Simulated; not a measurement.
Density of states of RbCdF$_{3}$ (Pm-3m, a = 4.493 Å, b = 4.493 Å, c = 4.493 Å, α = 90.00°, β = 90.00°, γ = 90.00°), in states per eV and primitive cell, averaged over bins of 0.5 eV. Computed with DFT PBE, scalar-relativistic, plane waves, PAW.

Plane waves to 420 eV, a k mesh through Γ of 6×6×6 on the computed 5-atom cell and Gaussian smearing (0.02 eV); no spin polarisation.

The cell is relaxed at this level. The states (both spins) are summed by tetrahedra on a 9×9×9 mesh at the self-consistent density. Energies are bin centres; the table starts no lower than −8 eV and ends at 6 eV, or lower where the solved bands end.

The gap is 3.16 eV at this level, with the zero inside it.

```
E − E_F (eV) total F 2p Cd 4d Cd 5s Rb 5s
       -7.50   3.71   0.87   2.80   0.03   0.00
       -7.00   6.50   0.86   5.53   0.04   0.01
       -6.50   9.77   0.46   9.24   0.01   0.00
       -6.00   0.29   0.20   0.03   0.06   0.00
       -5.50   0.79   0.60   0.02   0.14   0.00
       -5.00   1.30   1.02   0.09   0.16   0.00
       -4.50   2.20   1.82   0.18   0.13   0.00
       -4.00   1.78   1.56   0.15   0.02   0.00
       -3.50   3.98   3.42   0.32   0.02   0.13
       -3.00  18.85  17.78   0.67   0.06   0.06
       -2.50   4.64   4.22   0.36   0.02   0.00
       -2.00   1.76   1.36   0.38   0.01   0.00
       -1.50   0.43   0.32   0.10   0.00   0.00
       -1.00   0.00   0.00   0.00   0.00   0.00
       -0.50   0.00   0.00   0.00   0.00   0.00
        0.00   0.00   0.00   0.00   0.00   0.00
        0.50   0.00   0.00   0.00   0.00   0.00
        1.00   0.00   0.00   0.00   0.00   0.00
        1.50   0.01   0.00   0.00   0.00   0.00
        2.00   0.12   0.01   0.00   0.05   0.04
        2.50   0.23   0.02   0.00   0.11   0.07
        3.00   0.35   0.04   0.00   0.17   0.09
        3.50   0.54   0.08   0.00   0.29   0.11
        4.00   0.91   0.15   0.00   0.56   0.11
        4.50   0.91   0.16   0.00   0.58   0.07
        5.00   0.71   0.13   0.00   0.45   0.03
        5.50   0.21   0.03   0.00   0.10   0.01
```

The columns after the total are the main Löwdin projections on the occupied valence shells of the potentials; 2 others are left out. The rest of the total lies in those, in shells that are empty in the free atom, which aren't projected, and between the atoms.

Whether RbCdF3 exists in this form wasn't checked. Symmetry holds off the tilts and polar distortions that many cubic perovskites undergo.

Cost: 1 run of about 0.67 core-minutes, on Arm Neoverse V1 (shared hosts).